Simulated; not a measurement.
What is wrong with this input? (AlNi3)

Intended: AlNi3, PBEsol, plane waves and PAW. The input:

```yaml
crystal:
  lattice:
    - [0.0, 2.8018887551, 2.8018887551]
    - [2.8018887551, 0.0, 2.8018887551]
    - [2.8018887551, 2.8018887551, 0.0]
  atoms:
    - { symbol: Al, position: [2.8019, 2.8019, 2.8019] }
    - { symbol: Ni, position: [1.4009, 1.4009, 1.4009] }
    - { symbol: Ni, position: [0.0, 0.0, 0.0] }
    - { symbol: Ni, position: [4.2028, 4.2028, 4.2028] }
basis:
  ecutwfc: 420
kpoints:
  mp_grid: { grid: [6, 6, 6] }
hamiltonian:
  xc: pbesol
scf:
  occupations: { method: gaussian, width: 0.1 }
  max_iter: 76
output:
  forces: true
  stress: true
  eigenvalues: true
```

Command:

```bash
dft run input.yaml --threads 1 --pin off --max-ram 2560MiB --backend cpu --events-out ev --progress --plain --runs-dir out
```

The program printed (HF is the Harris–Foulkes energy, dr2 the density residual in eV):

```text
Pseudopotential: Ni, paw, valence charge 18, recommended cutoff 420 eV (normal)
Crystal: 4 atoms, lattice volume = 43.993 Å³
Basis set: ecut = 420 eV, 869 PW (Γ), exchange–correlation on 54×54×54 points (8 copies of the dense FFT grid, shifted against one another)
Bands: 35, of which v1, the nominal top of the filled ones, is band 29 counted from 1 (28 counted from 0)
Symmetry: 6 space group operations
Space group: R3m (ITA 160), of the structure as read, at distance tolerance 3.5e-5 Å
k-points: 32 of 216 (time reversal used)
PAW frozen core: Al, regenerated for the run's functional, and the local potential with it (the file was generated under x = pbe(κ = 0.804, μ = 0.2195), c = pbe(β = 0.0667))
PAW frozen core: Ni, regenerated for the run's functional, and the local potential with it (the file was generated under x = pbe(κ = 0.804, μ = 0.2195), c = pbe(β = 0.0667))
Initial density: superposition of atomic densities, corrected by the library's trained network
SCF iter   1: HF=-17937.061343 eV  Δρ=3.29e-2  dr2=3.11e-1
SCF iter   2: HF=-17937.027510 eV  Δρ=9.18e-3  dr2=3.34e-2
SCF iter   3: HF=-17937.024059 eV  Δρ=2.73e-3  dr2=4.18e-3
SCF iter   4: HF=-17937.023466 eV  Δρ=6.37e-4  dr2=1.62e-4
   ...
SCF iter   7: HF=-17937.023468 eV  Δρ=4.08e-5  dr2=7.60e-7
SCF iter   8: HF=-17937.023468 eV  Δρ=1.88e-5  dr2=1.42e-7
SCF iter   9: F=-17937.023468 eV  HF=-17937.023468 eV  Δρ=5.16e-6  dr2=1.10e-8
SCF 1 converged in 9 iterations: F = -17937.023468 eV  dr2 = 1.10e-8
SCF converged after 9 iterations
Free energy (F): -17937.023468 eV
E sigma→0 (E₀):  -17937.014169 eV
Entropy (-TS):   -0.018598 eV (-4.649 meV/atom)
Fermi energy:    16.355035 eV
--- Forces (eV/Å), atoms counted from 1 ---
  atom   1  Al    -3.49555211    -3.49555211    -3.49555211
  atom   2  Ni     3.53987246     3.53987246     3.53987246
  atom   3  Ni    -0.25957164    -0.25957164    -0.25957164
  atom   4  Ni     0.21526944     0.21526944     0.21526944
--- Stress (GPa, compression-positive) ---
       42.843212      35.458668      35.458668
       35.458668      42.843212      35.458668
       35.458668      35.458668      42.843212
  P = ⅓ Tr σ = 42.8432 GPa (428.432 kbar)
```

Question: What is the cause?
A. Cartesian positions typed as fractional ones
B. No spin polarisation on a magnet
C. Fixed occupations on a metal
D. A key that the program doesn't know
E. An unconverged density accepted at the iteration limit

Answer: A. The positions, taken modulo the cell, no longer form the crystal. The cure is fractional positions.

Mended input, as a difference (which also takes the mesh and iteration limit of the reference run):

```diff
 crystal:
   atoms:
-    - { symbol: Al, position: [2.8019, 2.8019, 2.8019] }
-    - { symbol: Ni, position: [1.4009, 1.4009, 1.4009] }
+    - { symbol: Al, position: [0.5, 0.5, 0.5] }
+    - { symbol: Ni, position: [0.25, 0.25, 0.25] }
-    - { symbol: Ni, position: [4.2028, 4.2028, 4.2028] }
+    - { symbol: Ni, position: [0.75, 0.75, 0.75] }
 kpoints:
-  mp_grid: { grid: [6, 6, 6] }
+  mp_grid: { grid: [14, 14, 14] }
 scf:
-  max_iter: 76
```

With the mended input the run converges and gives a pressure of -0.74 GPa, no gap. The faulty run's energy lay 997 meV per atom higher.

The mended run took 8.9 s on 1 thread of Intel(R) Xeon(R) Processor @ 2.70GHz (shared host), peak memory 0.43 GiB.